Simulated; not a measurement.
## Point defect: Cr on a B site in BPO₄

Theory: DFT PBE, scalar-relativistic, plane waves, PAW. Run with 420 eV cutoff, 2×2×2 k-mesh, Gaussian smearing of 0.01 eV, collinear spin.

Host crystal, relaxed:

```yaml
crystal:
  lattice:
    - [-2.21777, 2.21777, 3.35386]
    - [2.21777, -2.21777, 3.35386]
    - [2.21777, 2.21777, -3.35386]
  atoms:
    - { symbol: B, position: [0.25000, 0.75000, 0.50000] }
    - { symbol: P, position: [0.00000, 0.00000, 0.00000] }
    - { symbol: O, position: [0.25953, 0.38580, 0.39144] }
    - { symbol: O, position: [0.61420, 0.00564, 0.87373] }
    - { symbol: O, position: [0.99436, 0.86809, 0.60856] }
    - { symbol: O, position: [0.13191, 0.74047, 0.12627] }
```

Supercell of 48 atoms, rows in host cell vectors: 0 -2 -2; -2 0 -2; 2 2 2. Atoms relax at the host's cell, keeping the symmetry that the supercell leaves at the site. The cell is small, so energies carry finite-size errors of tenths of an eV. The host's Kohn–Sham gap is 7.26 eV. Atoms are taken from and returned to the elements' standard states. Charged cells are corrected for image charges with the computed static dielectric tensor (mean 5.0) and aligned with the host's potential at far atoms (alignment terms reach 0.38 eV; the program doubts the alignment in some charges, where it is up to 0.38 eV). No band-filling term is added, and the Fermi level counts from the host's valence band top.

Defect: Cr on a B site at (0.250, 0.750, 0.500) of the host cell.

Problem. What is the formation energy of the neutral defect?

Solution. 3.40 eV.

Problem. Does the neutral defect carry a moment, and how do its surroundings relax?

Solution. It changes the cell's moment by 3.00 μB. The nearest neighbours before are 4 O at 1.47 Å; after relaxation the atoms near the site are 4 O at 1.86 Å, 4 P at 2.91 Å; the largest move is 0.46 Å.

Problem. Charges +1, 0, -1 were computed. Which is stable where in the gap?

Solution. Among the charges computed the stable one is +1 at the valence band top, changing to 0 at 2.60 eV, changing to -1 at 4.20 eV. In charge 0 the cell has partly filled bands: a level of the defect may be part filled, the carrier may sit in the host's bands, or levels may cross between the k points, so transitions that involve it are doubtful. Levels between neighbouring charges: (+1/0) 2.60 eV, (0/-1) 4.20 eV.

Time and hardware: 8 of the runs behind this (inputs of 2 to 48 atoms) took 0.82 to 82 s of wall time each (median 28 s), on 1 to 8 threads of Intel Xeon 6975P-C (Granite Rapids), where recorded. For example: PBE single point, 5 s on 4 threads; PBE relaxation (3 runs), 53 to 82 s each on 4 threads. Launch command of the longest: `dft run input.yaml --threads 4 --pin off --max-ram 6144MiB --backend cpu --events-out ev --progress --plain --runs-dir out`. Each time covers all that its run computed. Some machines were shared, so the times are rough. The program was a development build.
